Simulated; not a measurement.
# LiNbO₃: 93Nb nuclear quadrupole resonance

Cell: an entry of the Crystallography Open Database (COD), taken as it stands.

Space group R-3:H (No. 148); a = 5.2120, c = 14.3560 Å, γ = 120.00°.

```csv
site,Wyckoff,site symmetry,x,y,z
Li,6c,3.,0.0000,0.0000,0.3790
Nb,6c,3.,0.0000,0.0000,0.1457
O,18f,1,0.9747,0.3463,0.5713
```

One atom of each set is listed; the run and its k-mesh use a cell of 10 atoms with edges of 5.65, 5.65, 5.65 Å.

Level of theory: DFT, PBE, plane waves and PAW, scalar-relativistic, 420 eV cutoff, Γ-centred 7×7×7 k-points, Fermi–Dirac smearing 0.02 eV.

93Nb: I = 9/2, Q = -320.0 mb (year-2017 value). Static lattice, zero field.

Task: Predict the zero-field 93Nb lines of each site.

Result: For I = 9/2 and η = 0 the lines are |C_Q|/24 times 1, 2, 3 and 4; η shifts the lowest up most.

| site | atoms | V_zz (10²¹ V/m²) | C_Q (MHz) | η | line frequencies (MHz) |
| --- | --- | --- | --- | --- | --- |
| Nb | 2 | 11.87 | -91.8 | 0.00 | 3.83, 7.65, 11.5, 15.3 |

An axis of threefold or higher order runs through Nb, so V_zz lies along it and η is zero.

The calculated pressure of 6 GPa (PBE) comes largely from the unrelaxed atoms: it is 1.8 GPa once they are relaxed in the same cell. The largest force is 1.1 eV/Å, so the atoms aren't at the calculated equilibrium and relaxing them would move these values. Without spin–orbit coupling (the program notes it for Nb) the gradients can shift by some per cent, and by up to a factor of two, as the program warns.

Hardware: 4 threads of Intel Xeon Platinum 8488C (Sapphire Rapids) (x86_64; 16 cores open to the job, memory cap 8.0 GiB, no GPU), a shared host with a load of 0.3 a core. Wall time 4.2 s, CPU time 15 s, peak memory 0.68 GiB.
